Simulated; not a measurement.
**WSe₂: competing structures**

The calculation used DFT PBE, scalar-relativistic, plane waves, PAW. Settings: cutoff 420 eV, Γ-centred meshes no coarser than 0.19 Å⁻¹ for metals and 0.3 Å⁻¹ for insulators (2π included), Gaussian smearing.

All energies are static (0 K, no zero-point motion). The comparison covers the computed candidates alone. For metals, differences of a few meV/atom aren't resolved. Weakly bound directions are ill-defined at this level, which has no dispersion term (WSe2 P6_3/mmc, WSe2 P-3m1, WSe2 P-6m2, WSe2 R-3m). Spin–orbit coupling is left out. No run is spin-polarised.

| # | started from | space group | atoms | V (Å³/atom) | ΔE (meV/atom) | gap on mesh (eV) |
| --- | --- | --- | --- | --- | --- | --- |
| 1 | database cell | P6_3/mmc (No. 194) | 6 | 23.9 | 0 | 1.46 |
| 2 | database cell | P-3m1 (No. 164) | 12 | 30.9 | 0 | 1.51 |
| 3 | database cell | P-6m2 (No. 187) | 9 | 32.9 | 1 | 1.53 |
| 4 | sites of a reported NiO2 cell, changed | R-3m (No. 166) | 3 | 21.9 | 254 | 0.00 |
| 5 | a random cell | Fmmm (No. 69) | 6 | 21.6 | 714 | 0.00 |
| 6 | cubic Laves (C15) type | Fd-3m (No. 227) | 6 | 18.2 | 2284 | 0.00 |

The first two are tied within the noise. The first: Space group P6_3/mmc (No. 194), hexagonal, a = 3.321 Å, c = 15.044 Å. W is coordinated by 6 Se at 2.55 Å; Se has 3 W at 2.55 Å. Its energy against the elements is -0.561 eV/atom. The zero of energy is the lowest elemental structures computed at the same level; no fitted shifts are applied.

```cif
data_structure
_symmetry_space_group_name_H-M 'P6_3/mmc'
_symmetry_Int_Tables_number 194
_cell_length_a 3.3210
_cell_length_b 3.3210
_cell_length_c 15.0438
_cell_angle_alpha 90.000
_cell_angle_beta 90.000
_cell_angle_gamma 120.000
_cell_volume 143.69
loop_
_atom_site_label
_atom_site_type_symbol
_atom_site_symmetry_multiplicity
_atom_site_Wyckoff_symbol
_atom_site_fract_x
_atom_site_fract_y
_atom_site_fract_z
_atom_site_occupancy
W1 W 2 c 0.66667 0.33333 0.75000 1
Se1 Se 4 f 0.33333 0.66667 0.86154 1
```

The second: Space group P-3m1 (No. 164), trigonal, a = 3.321 Å, c = 38.770 Å. W on Wyckoff site d (2 atoms of the primitive cell) has 6 Se at 2.55 Å; W on Wyckoff site d (2 atoms of the primitive cell) has 6 Se at 2.55 Å; Se on Wyckoff site d (2 atoms of the primitive cell) has 3 W at 2.55 Å; around Se on Wyckoff site d (2 atoms of the primitive cell) lie 3 W at 2.55 Å.

Run times: 14 of the runs behind this needed 3.5 s to 13 min of wall time each (median 58 s), on 1 to 4 threads of various Arm Neoverse and Intel Xeon processors (where recorded). Launch command of the longest: `dft run input.yaml --threads 2 --pin off --max-ram 5120MiB --backend cpu --events-out ev --progress --plain --runs-dir out`. Some hosts were shared with other jobs. The program was a development build.
